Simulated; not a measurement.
## AlGaAs$_{2}$: computed properties

All numbers below come from an electronic-structure code, DFT PBE, scalar-relativistic, plane waves, PAW.

Cutoff 420 eV; k points 12×12×12 on the computed 4-atom cell (Γ-centred); Gaussian smearing, width 0.02 eV; no spin polarisation.

The structure is relaxed at this level of theory with its symmetry kept. Whether it is the stable form of this composition wasn't checked.

```
CELL_PARAMETERS angstrom
2.02859 1.17121 6.62391
-2.02859 1.17121 6.62391
0.00000 -2.34241 6.62391
ATOMIC_POSITIONS crystal
Al 0.99973 0.99973 0.99973
Ga 0.50017 0.50017 0.50017
As 0.12464 0.12464 0.12464
As 0.62546 0.62546 0.62546
```

| Quantity | Value |
| --- | --- |
| Space group | R3m (No. 160) |
| Volume per atom | 23.61 Å³ |
| Formation energy from the elements' standard states (uncorrected) | -0.417 eV/atom |
| Kohn–Sham band gap | 0.68 eV, direct at Γ |
| Löwdin character of the top 1 eV of the valence band | As 4p 77 %, Ga 4p 12 %, Al 3p 8 % |
| Löwdin character of the lowest 1 eV of the conduction band | Ga 4s 24 %, As 4p 19 %, As 4s 17 %, Ga 4p 15 %, Al 3p 15 %, unprojected 6 % |
| Electron masses at the edge by Cartesian direction of the computed cell, whose vectors are (2.029, 1.171, 6.624), (-2.029, 1.171, 6.624), (0.000, -2.342, 6.624) Å (m_e; degenerate bands sorted by energy; no spin-orbit coupling) | x: 0.048; y: 0.048; z: 0.065 |
| Hole masses at the edge by Cartesian direction of the computed cell, whose vectors are (2.029, 1.171, 6.624), (-2.029, 1.171, 6.624), (0.000, -2.342, 6.624) Å (m_e; degenerate bands sorted by energy; no spin-orbit coupling) | x: 0.61, 0.076; y: 0.59, 0.076; z: 1.1, 1.1 |
| Bulk modulus | 64 GPa |
| Its pressure derivative | 4.5 |
| Bader charges (e) | Al (1 in the cell) 1.94, Ga (1 in the cell) 0.68, As (1 in the cell) -0.99, As (1 in the cell) -1.63 |

Timing: 10 of the runs behind this needed 1.9 s to 4.5 min of wall time each (median 75 s), on 1 to 4 threads of Arm Neoverse V2 or Intel Xeon Platinum 8259CL (Skylake/Cascade Lake), where recorded. Among them: PBE cell relaxation, 58 s on 4 threads; PBE fixed-volume relaxation (4 runs), 93 s to 2.3 min each on one thread; PBE single point, 4.5 min on one thread. This isn't a like-for-like benchmark. Some hosts were shared, and the program was a development build.
